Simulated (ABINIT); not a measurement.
# TlI (Pm-3m) in ABINIT: reference runs

How does TlI come out in PBE? The cell is run as given and disturbed.

Everything below comes from runs of ABINIT 10.8.3 (patched build). Logs are shortened: lines on timing, memory, paths and dates and some standing lists are left out, and cuts for length are marked. The log counts tension as positive stress, the text compression.

### 1 Starting point

Symmetry: Pm-3m, No. 221, cubic system. The conventional cell has a = 4.198 Å, b = 4.198 Å, c = 4.198 Å, α = 90.00°, β = 90.00°, γ = 90.00°. Tl (site symmetry m-3m) is surrounded by 8 I at 3.64 Å. Around I (site symmetry m-3m) lie 8 Tl at 3.64 Å.

### 2 Single point, PBE

Contents of run.abi:

```
# Pseudopotentials
pp_dirpath "./"
pseudos "Tl.GGA_PBE-JTH.xml, I.GGA_PBE-JTH.xml"

# Structure
acell 3*1.0 Angstrom
rprim
     4.1980000000     0.0000000000     0.0000000000
     0.0000000000     4.1980000000     0.0000000000
     0.0000000000     0.0000000000     4.1980000000
ntypat 2
znucl 81 53
natom 2
typat 1 2
xcart
     0.0000000000     0.0000000000     0.0000000000
     2.0990000000     2.0990000000     2.0990000000 Angstrom

# Plane-wave basis
ecut 598.650497 eV
pawecutdg 44.0

# k points
kptopt 1
ngkpt 6 6 6
nshiftk 1
shiftk 0.0 0.0 0.0

# Exchange and correlation
ixc 11

# Bands and occupations
nband 14
occopt 3
tsmear 0.05 eV

# SCF cycle
nstep 100
tolvrs 1.0e-9

# Output
iomode 3
prtwf 0
prtden 0
prteig 0
prtebands 0
enunit 1
```

Potentials or basis: JTH PAW PBE v2.0.

Command:

```bash
$ abinit run.abi > log 2>&1
```

run.abo:

```text
.Version 10.8.3 of ABINIT
 Symmetries : space group Pm -3 m (#221); Bravais cP (primitive cubic)
================================================================================
 Values of the parameters that define the memory need of the present run
     intxc =       0    ionmov =       0      iscf =      17    lmnmax =      18
     lnmax =       6     mgfft =      36  mpssoang =       3    mqgrid =    3001
     natom =       2  nloc_mem =       2    nspden =       1   nspinor =       1
    nsppol =       1      nsym =      48    n1xccc =       1    ntypat =       2
    occopt =       3   xclevel =       2
       mpw =        2479          nfft =       46656          nkpt =          20
 PAW method is used; the additional fine FFT grid is defined by:
   mgfftf=        48    nfftf =    110592
================================================================================
================================================================================

--------------------------------------------------------------------------------
------------- Echo of variables that govern the present computation ------------
--------------------------------------------------------------------------------
 -outvars: echo values of preprocessed input variables --------
            acell      1.8897261259E+00  1.8897261259E+00  1.8897261259E+00 Bohr
              amu      2.04383300E+02  1.26904470E+02
             ecut      2.20000000E+01 Hartree
           enunit           1
              ixc          11
         kptrlatt        6    0    0      0    6    0      0    0    6
          kptrlen      4.75984217E+01
            natom           2
            nband          14
            ngfft          36      36      36
          ngfftdg          48      48      48
             nkpt          20
            nstep         100
             nsym          48
           ntypat           2
           occopt           3
        pawecutdg      4.40000000E+01 Hartree
         pawxcdev           0
           prtden           0
        prtebands           0
           prteig           0
            prtwf           0
            rprim      4.1980000000E+00  0.0000000000E+00  0.0000000000E+00
                       0.0000000000E+00  4.1980000000E+00  0.0000000000E+00
                       0.0000000000E+00  0.0000000000E+00  4.1980000000E+00
          spgroup         221
           tolvrs      1.00000000E-09
           tsmear      1.83746611E-03 Hartree
            typat      1  2
           useylm           1
           xangst      0.0000000000E+00  0.0000000000E+00  0.0000000000E+00
                       2.0990000000E+00  2.0990000000E+00  2.0990000000E+00
            xcart      0.0000000000E+00  0.0000000000E+00  0.0000000000E+00
                       3.9665351383E+00  3.9665351383E+00  3.9665351383E+00
             xred      0.0000000000E+00  0.0000000000E+00  0.0000000000E+00
                       5.0000000000E-01  5.0000000000E-01  5.0000000000E-01
            znucl       81.00000   53.00000

================================================================================

 chkinp: Checking input parameters for consistency.

================================================================================
== DATASET  1 ==================================================================

--- !DatasetInfo
iteration_state: {dtset: 1, }
dimensions: {natom: 2, nkpt: 20, mband: 14, nsppol: 1, nspinor: 1, nspden: 1, mpw: 2479, }
cutoff_energies: {ecut:  22.0, pawecutdg:  44.0, }
electrons: {nelect:   2.00000000E+01, charge:   0.00000000E+00, occopt:   3.00000000E+00, tsmear:   1.83746611E-03, }
meta: {optdriver: 0, ionmov: 0, optcell: 0, iscf: 17, paral_kgb: 0, }
...

 Exchange-correlation functional for the present dataset will be:
  GGA: Perdew-Burke-Ernzerhof functional - ixc=11
  J.P.Perdew, K.Burke, M.Ernzerhof, PRL 77, 3865 (1996)

 Real(R)+Recip(G) space primitive vectors, cartesian coordinates (Bohr,Bohr^-1):
 R(1)=  7.9330703  0.0000000  0.0000000  G(1)=  0.1260546  0.0000000  0.0000000
 R(2)=  0.0000000  7.9330703  0.0000000  G(2)=  0.0000000  0.1260546  0.0000000
 R(3)=  0.0000000  0.0000000  7.9330703  G(3)=  0.0000000  0.0000000  0.1260546
 Unit cell volume ucvol=  4.9925670E+02 bohr^3
 Angles (23,13,12)=  9.00000000E+01  9.00000000E+01  9.00000000E+01 degrees

 Coarse grid specifications (used for wave-functions):

 getcut: wavevector=  0.0000  0.0000  0.0000  ngfft=  36  36  36
         ecut(hartree)=     22.000   => boxcut(ratio)=   2.14924

 Fine grid specifications (used for densities):

 getcut: wavevector=  0.0000  0.0000  0.0000  ngfft=  48  48  48
         ecut(hartree)=     44.000   => boxcut(ratio)=   2.02632

--- Pseudopotential description ------------------------------------------------
- pspini: atom type   1  psp file is ./Tl.GGA_PBE-JTH.xml
 Pseudopotential format is: paw10
 basis_size (lnmax)=  6 (lmn_size= 18), orbitals=   0   0   1   1   2   2
 Spheres core radius: rc_sph= 2.41559714
 Shapefunction is BESSEL type: shapef(r,l)=aa(1,l)*jl(q(1,l)*r)+aa(2,l)*jl(q(2,l)*r)
 Radius for shape functions =  2.01775809
 Compensation charge density is not taken into account in XC energy/potential

- pspini: atom type   2  psp file is ./I.GGA_PBE-JTH.xml
 Pseudopotential format is: paw10
 basis_size (lnmax)=  4 (lmn_size=  8), orbitals=   0   0   1   1
 Spheres core radius: rc_sph= 2.30022271
 Shapefunction is SIN type: shapef(r)=[sin(pi*r/rshp)/(pi*r/rshp)]**2
 Radius for shape functions =  2.10879093
 Compensation charge density is not taken into account in XC energy/potential

   2.11572115E+03                                ecore*ucvol(ha*bohr**3)
--------------------------------------------------------------------------------

[... 7 lines left out ...]

     iter   Etot(hartree)      deltaE(h)  residm     nres2
 ETOT  1  -62.321643495813    -6.232E+01 1.171E+00 1.958E+00
 ETOT  2  -62.960151665177    -6.385E-01 1.064E-01 1.851E+00
 ETOT  3  -62.950833774335     9.318E-03 3.575E-02 4.986E-01
 ETOT  4  -62.948116667396     2.717E-03 1.831E-03 1.309E-01
 ETOT  5  -62.947467646412     6.490E-04 2.547E-03 1.582E-02
 ETOT  6  -62.947447577953     2.007E-05 3.350E-04 3.956E-04
 ETOT  7  -62.947475135315    -2.756E-05 5.487E-05 2.006E-04
 ETOT  8  -62.947476068156    -9.328E-07 7.267E-06 1.240E-04
 ETOT  9  -62.947475163648     9.045E-07 3.771E-06 6.260E-06
 ETOT 10  -62.947475218372    -5.472E-08 5.471E-07 2.034E-07
 ETOT 11  -62.947475231211    -1.284E-08 6.393E-07 9.350E-08
 ETOT 12  -62.947475232363    -1.152E-09 4.723E-08 4.916E-08
 ETOT 13  -62.947475232521    -1.584E-10 3.039E-08 1.559E-09
 ETOT 14  -62.947475232512     8.995E-12 4.128E-09 2.614E-10

 At SCF step   14       nres2   =  2.61E-10 < tolvrs=  1.00E-09 =>converged.

 Cartesian components of stress tensor (hartree/bohr^3)
  sigma(1 1)= -4.01396648E-05  sigma(3 2)=  0.00000000E+00
  sigma(2 2)= -4.01396648E-05  sigma(3 1)=  0.00000000E+00
  sigma(3 3)= -4.01396648E-05  sigma(2 1)=  0.00000000E+00

--- !ResultsGS
iteration_state: {dtset: 1, }
comment   : Summary of ground state results
lattice_vectors:
- [  7.9330703,   0.0000000,   0.0000000, ]
- [  0.0000000,   7.9330703,   0.0000000, ]
- [  0.0000000,   0.0000000,   7.9330703, ]
lattice_lengths: [   7.93307,    7.93307,    7.93307, ]
lattice_angles: [ 90.000,  90.000,  90.000, ] # degrees, (23, 13, 12)
lattice_volume:   4.9925670E+02
convergence: {deltae:  8.995E-12, res2:  2.614E-10, residm:  4.128E-09, diffor: null, }
etotal    :  -6.29474752E+01
entropy   :   0.00000000E+00
fermie    :  -2.06401890E-03
cartesian_stress_tensor: # hartree/bohr^3
- [ -4.01396648E-05,   0.00000000E+00,   0.00000000E+00, ]
- [  0.00000000E+00,  -4.01396648E-05,   0.00000000E+00, ]
- [  0.00000000E+00,   0.00000000E+00,  -4.01396648E-05, ]
pressure_GPa:   1.1809E+00
xred      :
- [  0.0000E+00,   0.0000E+00,   0.0000E+00, Tl]
- [  5.0000E-01,   5.0000E-01,   5.0000E-01,  I]
cartesian_forces: # hartree/bohr
- [ -0.00000000E+00,  -0.00000000E+00,  -0.00000000E+00, ]
[... 5 lines left out ...]
 ------------------------------------------------
 Atom  Sphere_radius  Integrated_density
    1        2.41560         10.67629147
    2        2.30022          3.94505715

================================================================================

 ----iterations are completed or convergence reached----

 Mean square residual over all n,k,spin=   20.248E-12; max=  41.276E-10
 reduced coordinates (array xred) for    2 atoms
       0.000000000000      0.000000000000      0.000000000000
       0.500000000000      0.500000000000      0.500000000000
 rms dE/dt=  0.0000E+00; max dE/dt=  0.0000E+00; dE/dt below (all hartree)
    1       0.000000000000      0.000000000000      0.000000000000
    2       0.000000000000      0.000000000000      0.000000000000

 cartesian coordinates (angstrom) at end:
    1      0.00000000000000     0.00000000000000     0.00000000000000
    2      2.09900000000000     2.09900000000000     2.09900000000000

 cartesian forces (hartree/bohr) at end:
[... 6 lines left out ...]
    2     -0.00000000000000    -0.00000000000000    -0.00000000000000
 frms,max,avg= 0.0000000E+00 0.0000000E+00   0.000E+00  0.000E+00  0.000E+00 e/A
 length scales=  1.889726125908  1.889726125908  1.889726125908 bohr
              =  1.000000000000  1.000000000000  1.000000000000 angstroms
 Fermi (or HOMO) energy (eV) =  -0.05616   Average Vxc (eV)=  -8.53646
 Eigenvalues (   eV  ) for nkpt=  20  k points:
 kpt#   1, nband= 14, wtk=  0.00463, kpt=  0.0000  0.0000  0.0000 (reduced coord)
 -12.66949  -11.18674  -11.18674  -11.07873  -11.07873  -11.07873   -5.36885   -1.88325
  -1.88325   -1.88325    4.89352    4.89352    5.61327    5.61327
 prteigrs : prtvol=0 or 1, do not print more k-points.

--- !EnergyTerms
iteration_state     : {dtset: 1, }
comment             : Components of total free energy in Hartree
kinetic             :  8.52000058513530E+00
hartree             :  1.93488110312692E+01
xc                  : -6.67220072818784E+00
Ewald energy        : -4.81833117834982E+01
psp_core            :  4.23774209054204E+00
local_psp           : -5.87518070076231E+01
PAW spherical_terms :  1.85532947173764E+01
internal            : -6.29474710949862E+01
'-kT*entropy'       : -3.24825168644213E-10
total_energy        : -6.29474710953110E+01
total_energy_eV     : -1.71288794918223E+03
...

--- !EnergyTermsDC
iteration_state     : {dtset: 1, }
comment             : '"Double-counting" decomposition of free energy'
band_energy         : -5.87011244567385E+00
Ewald energy        : -4.81833117834982E+01
psp_core            :  4.23774209054204E+00
xc_dc               : -1.97999337176713E+01
PAW spherical_terms :  6.66814062411392E+00
internal            : -6.29474752321874E+01
'-kT*entropy'       : -3.24825168644213E-10
total_energy_dc     : -6.29474752325123E+01
total_energy_dc_eV  : -1.71288806176121E+03
...

--- !EnergyTermsWithPAWCore
iteration_state     : {dtset: 1, }
comment             : 'Components of total free energy, including PAW core contributions'
Total energy        : -2.73625238587922E+04
Total energy DC     : -2.73625238629294E+04
Total energy (eV)   : -7.44572205386465E+05
Total energy DC (eV): -7.44572205499044E+05
...

 Cartesian components of stress tensor (hartree/bohr^3)
  sigma(1 1)= -4.01396648E-05  sigma(3 2)=  0.00000000E+00
  sigma(2 2)= -4.01396648E-05  sigma(3 1)=  0.00000000E+00
  sigma(3 3)= -4.01396648E-05  sigma(2 1)=  0.00000000E+00

-Cartesian components of stress tensor (GPa)         [Pressure=  1.1809E+00 GPa]
- sigma(1 1)= -1.18094971E+00  sigma(3 2)=  0.00000000E+00
- sigma(2 2)= -1.18094971E+00  sigma(3 1)=  0.00000000E+00
- sigma(3 3)= -1.18094971E+00  sigma(2 1)=  0.00000000E+00

== END DATASET(S) ==============================================================
================================================================================

 -outvars: echo values of variables after computation  --------
            acell      1.8897261259E+00  1.8897261259E+00  1.8897261259E+00 Bohr
           etotal     -6.2947475233E+01
            fcart     -0.0000000000E+00 -0.0000000000E+00 -0.0000000000E+00
                      -0.0000000000E+00 -0.0000000000E+00 -0.0000000000E+00
            rprim      4.1980000000E+00  0.0000000000E+00  0.0000000000E+00
                       0.0000000000E+00  4.1980000000E+00  0.0000000000E+00
                       0.0000000000E+00  0.0000000000E+00  4.1980000000E+00
           strten     -4.0139664840E-05 -4.0139664840E-05 -4.0139664840E-05
                       0.0000000000E+00  0.0000000000E+00  0.0000000000E+00
           xangst      0.0000000000E+00  0.0000000000E+00  0.0000000000E+00
                       2.0990000000E+00  2.0990000000E+00  2.0990000000E+00
             xred      0.0000000000E+00  0.0000000000E+00  0.0000000000E+00
                       5.0000000000E-01  5.0000000000E-01  5.0000000000E-01
 Calculation completed.
```

Run time: 21 s. Hardware: 1 thread of Arm Neoverse V2, shared host; peak memory 0.12 GiB.

What came out:

- Free energy: -1712.8881 eV
- Pressure: 1.2 GPa
- Band gap on the k mesh: 1.61 eV, indirect (least direct gap 1.97 eV)
- Valence electrons inside the program's atomic spheres: Tl 10.68; I 3.95

Caveat: spin-orbit coupling is left out, which as a rule narrows the gap of such compounds by several tenths of an eV. A k mesh can miss the band edges.

### 3 Single point, PBE

Contents of run.py:

```python
import json, os
import numpy as np
from ase.units import GPa
from ase.calculators.abinit import Abinit, AbinitProfile
from ase import Atoms

atoms = Atoms(['Tl', 'I'],
              cell=[[4.198, 0.0, 0.0], [0.0, 4.198, 0.0], [0.0, 0.0, 4.198]],
              scaled_positions=[[0.0, 0.0, 0.0], [0.5, 0.5, 0.5]],
              pbc=True)

profile = AbinitProfile(command='abinit', pp_paths=[os.path.abspath('pseudos')])
params = dict(
    pps='pawxml', xc='PBE',
    ecut=598.6505,
    pawecutdg=1197.301,
    kptopt=1,
    ngkpt=[6, 6, 6],
    nshiftk=1,
    shiftk=[0.0, 0.0, 0.0],
    ixc=11,
    nband=14,
    occopt=3,
    tsmear=0.05,
    nstep=100,
    tolvrs=1e-09,
    prtwf=0,
    prtden=0,
)

atoms.calc = Abinit(profile=profile, directory='run', **params)
energy = atoms.get_potential_energy()
forces = atoms.get_forces()
stress = atoms.get_stress()
print(f'energy {energy:.6f} eV')
print('forces (eV/A)')
print(np.round(forces, 5))
print('stress (GPa, Voigt, tension positive)', np.round(stress / GPa, 4))
json.dump(dict(energy=energy, forces=forces.tolist(), stress=stress.tolist(), cell=atoms.cell.tolist(), frac=atoms.get_scaled_positions(wrap=False).tolist()), open('results.json', 'w'))
```

Potentials or basis: JTH PAW PBE v2.0.

Command:

```bash
$ python run.py
```

Wall time 22 s (1 thread of Arm Neoverse V2, shared host); peak memory 0.12 GiB.

It converged, with:

```
Free energy                                           : -1712.8881 eV
Pressure                                              : 1.2 GPa
Band gap on the k mesh                                : 1.61 eV, indirect (least direct gap 1.97 eV)
Valence electrons inside the program's atomic spheres : Tl 10.68; I 3.95
```

Levels at points of the mesh, in eV from the valence-band top:
```csv
k point,band 8,band 9,band 10,band 11,band 12,band 13
"(0.00, 0.00, 0.00)",-1.00,-1.00,-1.00,5.78,5.78,6.50
"(0.50, 0.00, 0.00)",-0.39,-0.39,-0.08,1.89,4.70,4.70
"(0.50, 0.50, 0.00)",-2.82,-2.82,-0.24,4.78,4.78,6.09
"(0.50, 0.50, 0.50)",-1.78,-1.78,-1.78,1.61,1.61,1.61
```

Caveat: spin-orbit coupling is left out, which as a rule narrows the gap of such compounds by several tenths of an eV.

### 4 Single point, PBE (atoms moved at random, drawn with an rms of 0.05 Å)

Contents of run.abi:

```
pp_dirpath "./"
pseudos "Tl.GGA_PBE-JTH.xml, I.GGA_PBE-JTH.xml"

acell 3*1.0 Angstrom
rprim
     4.1980000000     0.0000000000     0.0000000000
     0.0000000000     4.1980000000     0.0000000000
     0.0000000000     0.0000000000     4.1980000000
ntypat 2
znucl 81 53
natom 2
typat 1 2
xcart
    -0.0041812080    -0.0281433920     0.0251544160
     2.0944955460     2.1188859260     2.0768975300 Angstrom
chkprim 0
chksymtnons 0
tolsym 1.0e-6

ecut 22.0
pawecutdg 44.0

kptopt 1
ngkpt 6 6 6
nshiftk 1
shiftk 0.0 0.0 0.0

ixc 11

nband 14
occopt 3
tsmear 0.00183747

nstep 100
tolvrs 1.0e-9

iomode 3
prtwf 0
prtden 0
prteig 0
prtebands 0
prtvol 2
```

Command:

```bash
$ abinit run.abi > log 2>&1
```

It took 1.8 min on 1 thread of Arm Neoverse V2, shared host; peak memory 0.23 GiB.

Results (log left out):

```yaml
Free_energy: -1712.8873 eV
Pressure: 1.2 GPa
Largest_force: 0.020 eV/Å
Band_gap_on_the_k_mesh: 1.60 eV, indirect (least direct gap 1.98 eV)
Valence_electrons_inside_the_program's_atomic_spheres: Tl 10.67; I 3.99
```

Forces in eV/Å, atoms in the order of the input:
```
Tl   0.000  0.014 -0.014
I    0.000 -0.014  0.014
```

Levels at points of the mesh, in eV from the valence-band top:
```tsv
k point	band 6	band 7	band 8	band 9	band 10	band 11	band 12	band 13	band 14
(0.00, 0.00, 0.00)	-10.19	-4.48	-1.00	-1.00	-1.00	5.73	5.76	6.50	6.52
(0.50, 0.00, 0.00)	-10.19	-5.61	-0.39	-0.39	-0.08	1.90	4.70	4.71	6.72
(0.00, 0.50, 0.00)	-10.19	-5.60	-0.39	-0.39	-0.08	1.90	4.71	4.71	6.72
(0.50, 0.50, 0.00)	-10.03	-4.20	-2.83	-2.82	-0.24	4.78	4.78	6.08	6.89
(0.00, 0.00, 0.50)	-10.19	-5.60	-0.39	-0.39	-0.08	1.90	4.71	4.71	6.72
(0.50, 0.00, 0.50)	-10.03	-4.20	-2.83	-2.82	-0.24	4.78	4.78	6.08	6.89
(0.00, 0.50, 0.50)	-10.03	-4.21	-2.83	-2.81	-0.24	4.77	4.78	6.08	6.89
(0.50, 0.50, 0.50)	-10.15	-3.44	-1.79	-1.79	-1.78	1.60	1.61	1.62	12.77
```

Caveat: spin-orbit coupling is left out, which as a rule narrows the gap of such compounds by several tenths of an eV.
